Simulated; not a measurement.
The cell is GaAs (P6_3mc) from a database of computed structures; cell and atoms were relaxed with r2SCAN. Space group P6_3mc (No. 186), hexagonal; conventional cell a = 3.995 Å, c = 6.583 Å, 22.75 Å³ an atom. Ga is surrounded by 4 As at 2.45–2.46 Å; As is surrounded by 4 Ga at 2.45–2.46 Å.

```
Ga As
1.0
     3.99491    0.00000    0.00000
    -1.99745    3.45969    0.00000
     0.00000    0.00000    6.58303
Ga As
2 2
Direct
  0.33333 0.66667 0.00005
  0.66667 0.33333 0.50005
  0.33333 0.66667 0.37395
  0.66667 0.33333 0.87395
```

5 runs of a plane-wave code on this cell differ in the functional (and in the settings that go with it). Levels are in eV from each run's valence top; v1 is the last filled band, c1 the first empty one.

Run A, mean stress 0.0 GPa (compression positive):

| point | v4 | v3 | v2 | v1 | c1 | c2 |
| --- | --- | --- | --- | --- | --- | --- |
| Γ | -1.29 | -0.19 | 0.00 | 0.00 | 0.97 | 1.08 |
| M | -4.23 | -2.82 | -2.47 | -1.26 | 1.61 | 2.69 |
| K | -4.67 | -3.15 | -3.15 | -2.90 | 2.48 | 5.13 |
| A | -0.74 | -0.74 | -0.74 | -0.74 | 1.82 | 1.82 |
| L | -2.27 | -2.27 | -2.17 | -2.17 | 1.59 | 1.59 |
| H | -3.95 | -3.95 | -1.82 | -1.82 | 2.41 | 2.41 |

Run B, mean stress +0.4 GPa (compression positive):

| point | v4 | v3 | v2 | v1 | c1 | c2 |
| --- | --- | --- | --- | --- | --- | --- |
| Γ | -1.38 | -0.18 | 0.00 | 0.00 | 1.94 | 2.05 |
| M | -4.56 | -3.01 | -2.65 | -1.36 | 2.59 | 3.76 |
| K | -5.03 | -3.39 | -3.39 | -3.14 | 3.45 | 6.46 |
| A | -0.79 | -0.79 | -0.79 | -0.79 | 2.84 | 2.84 |
| L | -2.41 | -2.41 | -2.32 | -2.32 | 2.58 | 2.58 |
| H | -4.27 | -4.27 | -1.92 | -1.92 | 3.44 | 3.44 |

Run C, mean stress -2.4 GPa (compression positive):

| point | v4 | v3 | v2 | v1 | c1 | c2 |
| --- | --- | --- | --- | --- | --- | --- |
| Γ | -1.25 | -0.19 | 0.00 | 0.00 | 0.24 | 0.55 |
| M | -4.14 | -2.72 | -2.44 | -1.22 | 1.21 | 2.17 |
| K | -4.56 | -3.08 | -3.08 | -2.83 | 2.12 | 4.62 |
| A | -0.71 | -0.71 | -0.71 | -0.71 | 1.28 | 1.28 |
| L | -2.22 | -2.22 | -2.10 | -2.10 | 1.15 | 1.15 |
| H | -3.87 | -3.87 | -1.75 | -1.75 | 1.94 | 1.94 |

Run D, mean stress +2.7 GPa (compression positive):

| point | v4 | v3 | v2 | v1 | c1 | c2 |
| --- | --- | --- | --- | --- | --- | --- |
| Γ | -1.25 | -0.18 | 0.00 | 0.00 | 0.47 | 0.70 |
| M | -4.11 | -2.72 | -2.42 | -1.22 | 1.33 | 2.30 |
| K | -4.53 | -3.06 | -3.06 | -2.82 | 2.23 | 4.71 |
| A | -0.71 | -0.71 | -0.71 | -0.71 | 1.43 | 1.43 |
| L | -2.21 | -2.21 | -2.09 | -2.09 | 1.29 | 1.29 |
| H | -3.84 | -3.84 | -1.75 | -1.75 | 2.05 | 2.05 |

Run E, mean stress +0.6 GPa (compression positive):

| point | v4 | v3 | v2 | v1 | c1 | c2 |
| --- | --- | --- | --- | --- | --- | --- |
| Γ | -1.36 | -0.19 | 0.00 | 0.00 | 1.36 | 1.43 |
| M | -4.47 | -2.96 | -2.59 | -1.33 | 1.95 | 3.10 |
| K | -4.93 | -3.32 | -3.32 | -3.07 | 2.81 | 5.75 |
| A | -0.77 | -0.77 | -0.77 | -0.77 | 2.22 | 2.22 |
| L | -2.37 | -2.37 | -2.28 | -2.28 | 1.95 | 1.95 |
| H | -4.18 | -4.18 | -1.89 | -1.89 | 2.79 | 2.79 |

Q: Match the runs to LDA, PBE, r2SCAN, HSE06, PBE0.

A: A is r2SCAN, B is PBE0, C is LDA, D is PBE, E is HSE06. In order of the gap: LDA 0.24, PBE 0.47, r2SCAN 0.97, HSE06 1.36, PBE0 1.94 eV. The stress vanishes for r2SCAN, which relaxed the cell.

Calculated for a static, non-magnetic cell.

Spin-orbit coupling is left out.

The program warns that its thresholds are loose for a hybrid's stress.

The meshes of the hybrids are coarse, so their gaps aren't converged to the digits shown.

Wall-clock times with 4 atoms in the input: LDA single point, 15 s; PBE relaxation, 21 s; PBE band structure, 23 s; r2SCAN single point, 46 s; r2SCAN relaxation, 47 s; HSE06 single point, 5.5 min; PBE0 single point, 5.8 min. They ran on 2 threads of Arm Neoverse N1. Launch command: `dft run input.yaml --threads 2 --pin off --max-ram 2211MiB --backend cpu --events-out ev --progress --plain --runs-dir out`. This isn't a like-for-like benchmark. The hosts were shared, and the program was a development build.
